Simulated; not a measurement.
**InCl (Cmcm): how far a G0W0 gap depends on its settings**

How well converged is a G0W0 gap of InCl in the database structure?

The runs shown are made with the unnamed code. G0W0, plane waves. (Simulation; spin polarisation is off.)

## (1) The cell

The cell was relaxed beforehand with r2SCAN+rVV10.

Space group Cmcm (No. 63), orthorhombic; a = 4.196 Å, b = 12.124 Å, c = 4.428 Å in the conventional setting, 28.16 Å³ an atom. In has 5 Cl at 2.81–3.12 Å; Cl has 5 In at 2.81–3.12 Å.

The structure in full:

```xyz
4
Lattice="2.0978 -6.0622 0.0000 2.0978 6.0622 0.0000 0.0000 0.0000 4.4283" Properties=species:S:1:pos:R:3 pbc="T T T"
In    2.0978    1.3042    1.1420
In    2.0978   -1.3042    3.3562
Cl    2.0978    4.1171    1.1430
Cl    2.0978   -4.1171    3.3572
```

## (2) 183 empty bands, 80 eV

File input.yaml:

```yaml
crystal:
  lattice:
    - [2.0977871557, -6.0621629378, 0.0]
    - [2.0977871557, 6.0621629378, 0.0]
    - [0.0, 0.0, 4.4283378144]
  atoms:
    - { symbol: In, position: [0.3924273672, 0.6075726328, 0.257887549] }
    - { symbol: In, position: [0.6075726328, 0.3924273672, 0.757887549] }
    - { symbol: Cl, position: [0.1604235115, 0.8395764885, 0.258112451] }
    - { symbol: Cl, position: [0.8395764885, 0.1604235115, 0.758112451] }
kpoints:
  mp_grid: { grid: [4, 4, 4] }
hamiltonian:
  xc: r2scan
scf:
  occupations: { method: fixed }
gw:
  n_empty_bands: 183
  ecut_chi: 80
  qp_bands: [v2, c2]
  qp_kpoints: band_edges
  screening: { model: contour_deformation }
```

Command:

```console
$ dft run input.yaml --threads 2 --pin off --max-ram 3686MiB --backend cpu --events-out ev --progress --plain --runs-dir out
```

Output (excerpt; [...] marks lines left out):

```text
Warning: RAYON_NUM_THREADS=2 ignored (pool sized by the plan → 2); use --threads N
[...]
Pseudopotentials: kind: paw
Pseudopotential: In, paw, valence charge 13, recommended cutoff 500 eV (meta_gga), In.paw
Pseudopotential: Cl, paw, valence charge 7, recommended cutoff 500 eV (meta_gga), Cl.paw
Functional definition: r2SCAN
[...]
Crystal: 4 atoms, lattice volume = 112.631 Å³
Basis set: ecut = 500 eV, 2853 PW (Γ), exchange–correlation on 192×192×144 points (64 copies of the dense FFT grid, shifted against one another)
Bands: 24, of which v1, the nominal top of the filled ones, is band 20 counted from 1 (19 counted from 0)
Symmetry: 4 space group operations
Space group: Cmc21 (ITA 36), of the structure as read, at distance tolerance 4.8e-5 Å
k-points: 21 of 64 (time reversal used)
[...]
SCF iter   1: F=—  HF=-13394.549567 eV  |F-HF|=—  |Δ(HF+E_count)|=         —  Δρ=5.99e-3  dr2=2.68e-2  dr2_τ=2.38e-3  ethr=1.77e-3  ⟨swp⟩=5.0  Hψ=1952  notcnv=0  defer=38
[...]
SCF iter   6: F=-13394.562774 eV  HF=-13394.562774 eV  |F-HF|=2.86e-8  |Δ(HF+E_count)|=   8.91e-7  Δρ=8.00e-6  dr2=8.32e-8  dr2_τ=1.23e-8  ethr=2.50e-10  ⟨swp⟩=4.6  Hψ=2581  notcnv=0
[...]
NSCF: frozen V_eff on 21 k-points
G₀W₀ screening: q 1/21
G₀W₀ screening: q 2/21 (q-point 5)
G₀W₀ screening: q 3/21 (q-point 14)
G₀W₀ screening: q 4/21
G₀W₀ screening: q 5/21 (q-point 6)
G₀W₀ screening: q 6/21 (q-point 8)
G₀W₀ screening: q 7/21 (q-point 11)
G₀W₀ screening: q 8/21 (q-point 13)
[...]
     9    20      5.8606   -16.3493     0.3934   -15.4890  0.7817     5.3906     5.3936  root
     9    21      7.2069    -6.9992    -3.2316   -10.4711  0.7943     7.4481     7.4472  root
     9    22      8.2032    -6.0409    -3.5157    -9.8251  0.7903     8.4733     8.4718  root
    10    19      3.6229   -17.4636     2.0104   -14.9308  0.7487     3.0934     3.1004  root
    10    20      4.5322   -15.5600     0.8939   -14.1032  0.7709     3.9632     3.9693  root
    10    21      7.6866    -6.8024    -3.3577   -10.4317  0.7933     7.9593     7.9581  root
    10    22      8.8591    -6.9554    -3.5901   -10.9122  0.7802     9.2286     9.2258  root
    14    19      4.2367   -16.8760     1.4950   -14.8700  0.7619     3.7201     3.7257  root
    14    20      4.2367   -16.8760     1.4950   -14.8700  0.7619     3.7201     3.7257  root
    14    21      7.9816    -7.4586    -3.3954   -11.1579  0.7907     8.2871     8.2855  root
    14    22      7.9816    -7.4586    -3.3954   -11.1579  0.7907     8.2871     8.2855  root
    19    19      3.9412   -17.8843     2.0489   -15.3922  0.7505     3.4939     3.4980  root
    19    20      4.9772   -16.9882     0.9644   -15.5281  0.7728     4.4775     4.4816  root
    19    21      7.3688    -6.7488    -3.2185   -10.1964  0.7972     7.5987     7.5979  root
    19    22      8.4122    -7.4584    -3.5189   -11.3205  0.7884     8.7576     8.7555  root
    20    19      4.4967   -15.7137     1.2312   -14.0133  0.7690     4.0236     4.0276  root
    20    20      4.4967   -15.7137     1.2312   -14.0133  0.7690     4.0236     4.0276  root
    20    21      7.8768    -8.9643    -3.2644   -12.4989  0.7887     8.1481     8.1469  root
    20    22      7.8768    -8.9643    -3.2644   -12.4989  0.7887     8.1481     8.1469  root
```

Run time: 3.8 min. Hardware: 2 threads of Arm Neoverse V1, shared host; peak memory 1 GiB.

On its 4×4×4 mesh the gap goes from 1.35 eV (r2SCAN) to 2.05 eV, a shift of +0.70 eV, with 183 empty bands and a screening cutoff of 80 eV. The renormalisation factors Z of the two edge bands lie between 0.76 and 0.80.

## (3) 423 empty bands, 140 eV

input.yaml: that of step 2 with these lines changed.

```diff
@@ -17,4 +17,4 @@
 gw:
-  n_empty_bands: 183
-  ecut_chi: 80
+  n_empty_bands: 423
+  ecut_chi: 140
   qp_bands: [v2, c2]
```

Command:

```console
$ dft run input.yaml --threads 2 --pin off --max-ram 3686MiB --backend cpu --events-out ev --progress --plain --runs-dir out
```

Output (excerpt; [...] marks lines left out):

```text
Warning: RAYON_NUM_THREADS=2 ignored (pool sized by the plan → 2); use --threads N
[...]
Pseudopotentials: kind: paw
Pseudopotential: In, paw, valence charge 13, recommended cutoff 500 eV (meta_gga), In.paw
Pseudopotential: Cl, paw, valence charge 7, recommended cutoff 500 eV (meta_gga), Cl.paw
Functional definition: r2SCAN
[...]
Crystal: 4 atoms, lattice volume = 112.631 Å³
Basis set: ecut = 500 eV, 2853 PW (Γ), exchange–correlation on 192×192×144 points (64 copies of the dense FFT grid, shifted against one another)
Bands: 24, of which v1, the nominal top of the filled ones, is band 20 counted from 1 (19 counted from 0)
Symmetry: 4 space group operations
Space group: Cmc21 (ITA 36), of the structure as read, at distance tolerance 4.8e-5 Å
k-points: 21 of 64 (time reversal used)
[...]
    14    19      4.2367   -16.8760     1.2675   -14.8700  0.7598     3.4859     3.4982  root
    14    20      4.2367   -16.8760     1.2675   -14.8700  0.7598     3.4859     3.4982  root
    14    21      7.9816    -7.4586    -3.5510   -11.1579  0.7898     8.1302     8.1299  root
    14    22      7.9816    -7.4586    -3.5510   -11.1579  0.7898     8.1302     8.1299  root
    19    19      3.9412   -17.8843     1.8235   -15.3922  0.7480     3.2636     3.2725  root
    19    20      4.9772   -16.9882     0.7087   -15.5281  0.7705     4.2158     4.2259  root
    19    21      7.3688    -6.7488    -3.3459   -10.1964  0.7966     7.4707     7.4705  root
    19    22      8.4122    -7.4584    -3.6857   -11.3205  0.7875     8.5892     8.5887  root
    20    19      4.4967   -15.7137     1.0210   -14.0133  0.7670     3.8084     3.8174  root
    20    20      4.4967   -15.7137     1.0210   -14.0133  0.7670     3.8084     3.8174  root
    20    21      7.8768    -8.9643    -3.4563   -12.4989  0.7873     7.9551     7.9550  root
    20    22      7.8768    -8.9643    -3.4563   -12.4989  0.7873     7.9551     7.9550  root
```

Run time: 23 min. Hardware: 2 threads of Arm Neoverse V1, shared host; peak memory 2 GiB.

With 423 empty bands and 140 eV for the screening, the 4×4×4 mesh shows 1.35 eV for r2SCAN and 2.19 eV for the quasiparticles (+0.84 eV). The renormalisation factors Z of the two edge bands lie between 0.76 and 0.80.

## (4) 778 empty bands, 210 eV

input.yaml: that of step 3 with these lines changed.

```diff
@@ -17,4 +17,4 @@
 gw:
-  n_empty_bands: 423
-  ecut_chi: 140
+  n_empty_bands: 778
+  ecut_chi: 210
   qp_bands: [v2, c2]
```

Command:

```console
$ dft run input.yaml --threads 2 --pin off --max-ram 3686MiB --backend cpu --events-out ev --progress --plain --runs-dir out
```

Output:

```text
Warning: RAYON_NUM_THREADS=2 ignored (pool sized by the plan → 2); use --threads N
Engine: dft, aarch64-unknown-linux-gnu
Pseudopotentials: kind: paw
Pseudopotential: In, paw, valence charge 13, recommended cutoff 500 eV (meta_gga), In.paw
Pseudopotential: Cl, paw, valence charge 7, recommended cutoff 500 eV (meta_gga), Cl.paw
Functional definition: r2SCAN
  parameter k0 = 0.174
  parameter k1 = 0.065
  parameter a1 = 4.9479
  exchange = r2scan_x(k0 = k0, k1 = k1, a1 = a1)
  correlation = r2scan_c
Crystal: 4 atoms, lattice volume = 112.631 Å³
Basis set: ecut = 500 eV, 2853 PW (Γ), exchange–correlation on 192×192×144 points (64 copies of the dense FFT grid, shifted against one another)
Bands: 24, of which v1, the nominal top of the filled ones, is band 20 counted from 1 (19 counted from 0)
Symmetry: 4 space group operations
Space group: Cmc21 (ITA 36), of the structure as read, at distance tolerance 4.8e-5 Å
k-points: 21 of 64 (time reversal used)
Non-local potential: In, projectors of the file, l = 0: 2, l = 1: 2, l = 2: 2, l = 3: 2
Non-local potential: Cl, projectors of the file, l = 0: 2, l = 1: 2, l = 2: 2
PAW form: soft (Blöchl's): semilocal exchange-correlation on the pseudo side does not see the compensation charge
PAW frozen core: In, regenerated for the run's functional (the file was generated under x = pbe(κ = 0.804, μ = 0.2195149727645171), c = pbe(β = 0.06672455060314922))
PAW frozen core: Cl, regenerated for the run's functional (the file was generated under x = pbe(κ = 0.804, μ = 0.2195149727645171), c = pbe(β = 0.06672455060314922))
PAW one-centre angular grid: In, 590 points (default); XC on 289 of its mesh's 2783 points in the sphere
PAW one-centre angular grid: Cl, 302 points (default); XC on 160 Gauss nodes
Initial density: superposition of atomic densities (neutral atoms: chi_scale 0, normalization atom), corrected by the library's trained network
Initial wavefunctions: pseudopotential atomic-orbital guess
Functional: x = r2scan, c = r2scan; τ floored in thin density (d = 2e-4 eV/Å³)
SCF iter   1: F=—  HF=-13394.549567 eV  |F-HF|=—  |Δ(HF+E_count)|=         —  Δρ=5.99e-3  dr2=2.68e-2  dr2_τ=2.38e-3  ethr=1.77e-3  ⟨swp⟩=5.0  Hψ=1952  notcnv=0  defer=38
preconditioner: auto → Resta (q_TF=auto, 2.296 Å⁻¹)  ε∞=3.6  [insulator: Δε(μ)=1.344 eV  Ē_g=13.850 eV  n_scr=26 (ndim 8)  ℏωp=22.1 eV  f_vac=0.011  ε∞_Penn≈3.6]
SCF iter   2: F=—  HF=-13394.561855 eV  |F-HF|=—  |Δ(HF+E_count)|=   1.23e-2  Δρ=2.42e-3  dr2=4.25e-3  dr2_τ=2.58e-4  ethr=6.69e-5  ⟨swp⟩=2.2  Hψ=1093  notcnv=0  defer=42
SCF iter   3: F=—  HF=-13394.562549 eV  |F-HF|=—  |Δ(HF+E_count)|=   6.95e-4  Δρ=8.28e-4  dr2=5.77e-4  dr2_τ=3.21e-5  ethr=1.06e-5  ⟨swp⟩=3.0  Hψ=924  notcnv=0  defer=42
SCF iter   4: F=—  HF=-13394.562766 eV  |F-HF|=—  |Δ(HF+E_count)|=   2.16e-4  Δρ=9.98e-5  dr2=1.21e-5  dr2_τ=1.89e-6  ethr=1.44e-6  ⟨swp⟩=3.0  Hψ=937  notcnv=0  defer=42
SCF iter   5: F=—  HF=-13394.562773 eV  |F-HF|=—  |Δ(HF+E_count)|=   7.25e-6  Δρ=3.95e-5  dr2=1.67e-6  dr2_τ=7.08e-8  ethr=3.02e-8  ⟨swp⟩=2.0  Hψ=924  notcnv=0
SCF iter   6: F=-13394.562774 eV  HF=-13394.562774 eV  |F-HF|=2.86e-8  |Δ(HF+E_count)|=   8.91e-7  Δρ=8.00e-6  dr2=8.32e-8  dr2_τ=1.23e-8  ethr=2.50e-10  ⟨swp⟩=4.6  Hψ=2581  notcnv=0
SCF 1 converged in 6 iterations: F = -13394.562774 eV  dr2 = 8.32e-8
NSCF: frozen V_eff on 21 k-points
G₀W₀ screening: q 1/21
G₀W₀ screening: q 2/21 (q-point 5)
G₀W₀ screening: q 3/21 (q-point 14)
```

Wall time 31 min (2 threads of Arm Neoverse V1, shared host).

The run was cut off at its time limit, and its values are not used.

## (5) Starting from HSE06

input.yaml: that of step 4 with these lines changed.

```diff
@@ -13,3 +13,3 @@
 hamiltonian:
-  xc: r2scan
+  xc: hse06
 scf:
@@ -17,4 +17,4 @@
 gw:
-  n_empty_bands: 778
-  ecut_chi: 210
+  n_empty_bands: 423
+  ecut_chi: 140
   qp_bands: [v2, c2]
```

Command:

```console
$ dft run input.yaml --threads 2 --pin off --max-ram 3686MiB --backend cpu --events-out ev --progress --plain --runs-dir out
```

Output:

```text
Warning: RAYON_NUM_THREADS=2 ignored (pool sized by the plan → 2); use --threads N
Engine: dft, aarch64-unknown-linux-gnu
Pseudopotentials: kind: paw
Pseudopotential: In, paw, valence charge 13, recommended cutoff 420 eV (normal), In.paw
Pseudopotential: Cl, paw, valence charge 7, recommended cutoff 420 eV (normal), Cl.paw
Functional definition: HSE06
  parameter a = 0.25
  parameter omega = 0.11/bohr
  exchange = pbe_x - a*pbe_x_sr(omega) + a*exact_x_sr(omega)
  correlation = pbe_c
davidson cushion auto → on  (no smearing: the cushion is to keep the highest requested band from converging to the state above it; pin scf.eigensolver.cushion to override)
Crystal: 4 atoms, lattice volume = 112.631 Å³
Basis set: ecut = 420 eV, 2217 PW (Γ)
Bands: 24, of which v1, the nominal top of the filled ones, is band 20 counted from 1 (19 counted from 0)
Symmetry: 4 space group operations
Space group: Cmc21 (ITA 36), of the structure as read, at distance tolerance 4.8e-5 Å
k-points: 21 of 64 (time reversal used)
Non-local potential: In, projectors of the file, l = 0: 2, l = 1: 2, l = 2: 2, l = 3: 2
Non-local potential: Cl, projectors of the file, l = 0: 2, l = 1: 2, l = 2: 2
PAW form: soft (Blöchl's): semilocal exchange-correlation on the pseudo side does not see the compensation charge
PAW frozen core: In, regenerated for the run's functional, and the local potential with it (the file was generated under x = pbe(κ = 0.804, μ = 0.2195149727645171), c = pbe(β = 0.06672455060314922))
PAW frozen core: Cl, regenerated for the run's functional, and the local potential with it (the file was generated under x = pbe(κ = 0.804, μ = 0.2195149727645171), c = pbe(β = 0.06672455060314922))
PAW one-centre angular grid: In, 590 points (default); XC on 64 Gauss nodes
PAW one-centre angular grid: Cl, 110 points (default); XC on 64 Gauss nodes
Initial density: superposition of atomic densities (neutral atoms: chi_scale 0, normalization atom), corrected by the library's trained network
Initial wavefunctions: pseudopotential atomic-orbital guess
Functional: x = pbe(κ = 0.804, μ = 0.2195149727645171), c = pbe(β = 0.06672455060314922), warm-up for x = pbe(κ = 0.804, μ = 0.2195149727645171) + 0.25 (exact − pbe) at short range (hse, ω = 0.20786987370883472 Å⁻¹), c = pbe(β = 0.06672455060314922); HSE06 as pw.x's `hse` composes it (authors' and Libxc's form: `xc: wpbeh`)
SCF iter   1: F=—  HF=-13357.969339 eV  |F-HF|=—  |Δ(HF+E_count)|=         —  Δρ=1.62e-3  dr2=2.96e-3  ethr=1.77e-3  ⟨swp⟩=7.1  Hψ=2208  notcnv=0
preconditioner: auto → none  [insulator: Δε(μ)=1.204 eV  Ē_g=13.097 eV  n_scr=26 (ndim 8)  ℏωp=22.1 eV  f_vac=0.011]
iter 2 solved again at ethr=7.07e-7 eV; its pass at ethr=7.41e-6 eV (dr2=2.83e-4 eV) is discarded
SCF iter   2: F=—  HF=-13357.970566 eV  |F-HF|=—  |Δ(HF+E_count)|=   1.23e-3  Δρ=5.05e-4  dr2=2.81e-4  ethr=7.07e-7  ⟨swp⟩=2.4  Hψ=3102  notcnv=0
SCF iter   3: F=-13357.970760 eV  HF=-13357.970685 eV  |F-HF|=7.51e-5  |Δ(HF+E_count)|=   1.19e-4  Δρ=2.68e-4  dr2=4.83e-5  ethr=7.02e-7  ⟨swp⟩=3.0  Hψ=1326  notcnv=0
SCF 1 stopped early in 3 iterations: F = -13357.970760 eV  dr2 = 4.83e-5
Initial density: handed on by an earlier stage of this run
Initial wavefunctions: those handed on with the density
Functional: x = pbe(κ = 0.804, μ = 0.2195149727645171) + 0.25 (exact − pbe) at short range (hse, ω = 0.20786987370883472 Å⁻¹), c = pbe(β = 0.06672455060314922); HSE06 as pw.x's `hse` composes it (authors' and Libxc's form: `xc: wpbeh`)
Exchange kernel: α = 0.2500, screened, ω = 0.2079 Å⁻¹, Wigner–Seitz truncation, v(0) = 1042.3436 eV·Å³, q-mesh 4×4×4, nearest image of the exchange supercell L = 16.78 Å, pair-density grid 27×27×20, without the augmentation charges, whose exchange is taken in its separable form by FFT convolution over the k-point mesh (sized by the pseudopotential files, 27×45×30 at the most), smooth part of the exact exchange by density-matrix convolution
Frozen-core exchange: fock
SCF iter   1: F=—  HF=-13366.970880 eV  |F-HF|=—  |Δ(HF+E_count)|=         —  Δρ=5.02e-3  dr2=2.51e-2  ethr=1.21e-6  ⟨swp⟩=7.5  Hψ=2901  notcnv=0
preconditioner: auto → none  [insulator: Δε(μ)=1.620 eV  Ē_g=15.100 eV  n_scr=26 (ndim 8)  ℏωp=22.1 eV  f_vac=0.011]
SCF iter   2: F=—  HF=-13366.962300 eV  |F-HF|=—  |Δ(HF+E_count)|=   8.58e-3  Δρ=1.67e-3  dr2=3.11e-3  ethr=1.21e-6  ⟨swp⟩=4.3  Hψ=2060  notcnv=0
SCF iter   3: F=—  HF=-13366.970332 eV  |F-HF|=—  |Δ(HF+E_count)|=   8.03e-3  Δρ=9.09e-4  dr2=9.47e-4  ethr=1.21e-6  ⟨swp⟩=4.1  Hψ=1928  notcnv=0
SCF iter   4: F=—  HF=-13366.970046 eV  |F-HF|=—  |Δ(HF+E_count)|=   2.86e-4  Δρ=1.54e-4  dr2=3.22e-5  ethr=1.21e-6  ⟨swp⟩=3.0  Hψ=1470  notcnv=0
SCF iter   5: F=—  HF=-13366.970144 eV  |F-HF|=—  |Δ(HF+E_count)|=   9.86e-5  Δρ=8.39e-5  dr2=1.64e-5  ethr=4.52e-8  ⟨swp⟩=4.1  Hψ=1629  notcnv=0
SCF iter   6: F=-13366.970139 eV  HF=-13366.970141 eV  |F-HF|=2.15e-6  |Δ(HF+E_count)|=   3.47e-6  Δρ=2.84e-5  dr2=3.46e-6  ethr=3.86e-8  ⟨swp⟩=3.7  Hψ=1492  notcnv=0
SCF 2 stopped early in 6 iterations: F = -13366.970139 eV  dr2 = 3.46e-6
hybrid outer 1: dexx = +9.206e-3 eV, tail = 2.26e-5 eV
Exchange kernel: α = 0.2500, screened, ω = 0.2079 Å⁻¹, Wigner–Seitz truncation, v(0) = 1042.3436 eV·Å³, q-mesh 4×4×4, nearest image of the exchange supercell L = 16.78 Å, pair-density grid 27×27×20, without the augmentation charges, whose exchange is taken in its separable form by FFT convolution over the k-point mesh (sized by the pseudopotential files, 27×45×30 at the most), smooth part of the exact exchange by density-matrix convolution
Frozen-core exchange: fock
SCF iter   1: F=—  HF=-13366.969842 eV  |F-HF|=—  |Δ(HF+E_count)|=         —  Δρ=4.19e-5  dr2=1.65e-6  ethr=2.83e-7  ⟨swp⟩=3.0  Hψ=1203  notcnv=0
preconditioner: auto → none  [insulator: Δε(μ)=1.622 eV  Ē_g=15.053 eV  n_scr=26 (ndim 8)  ℏωp=22.1 eV  f_vac=0.012]
iter 2 solved again at ethr=2.95e-10 eV; its pass at ethr=3.32e-9 eV (dr2=1.18e-7 eV) is discarded
SCF iter   2: F=—  HF=-13366.969842 eV  |F-HF|=—  |Δ(HF+E_count)|=   2.91e-7  Δρ=1.03e-5  dr2=1.76e-7  ethr=2.95e-10  ⟨swp⟩=2.1  Hψ=2964  notcnv=0
SCF iter   3: F=-13366.969842 eV  HF=-13366.969842 eV  |F-HF|=5.69e-8  |Δ(HF+E_count)|=   3.39e-7  Δρ=6.59e-6  dr2=8.38e-8  ethr=2.95e-10  ⟨swp⟩=4.1  Hψ=1572  notcnv=0
SCF 3 converged in 3 iterations: F = -13366.969842 eV  dr2 = 8.38e-8
hybrid outer 2: dexx = +4.248e-7 eV, tail = 1.76e-7 eV, Δε = 2.19e-3 eV (about 2.47e-4 eV left of the loop's levels)
NSCF: frozen V_eff on 21 k-points
```

Run time: 16 min. Hardware: 2 threads of Arm Neoverse V1, shared host.

Time ran out before the end; no value is taken from it.

## (6) Results

| start | potentials | frequencies | empty bands | cutoff (eV) | mesh | Kohn-Sham gap (eV) | G0W0 gap (eV) |
| --- | --- | --- | --- | --- | --- | --- | --- |
| r2SCAN | PAW | full | 183 | 80 | 4×4×4 | 1.35 | 2.05 |
| r2SCAN | PAW | full | 423 | 140 | 4×4×4 | 1.35 | 2.19 |

Gaps are those on each run's own mesh. Runs that failed or were set aside have no row.

What this shows: With bands and cutoff raised together, from 183 bands at 80 eV to 423 at 140 eV, the gap moves by +0.14 eV; the steps shown don't fix a limit. Spin-orbit coupling is left out.
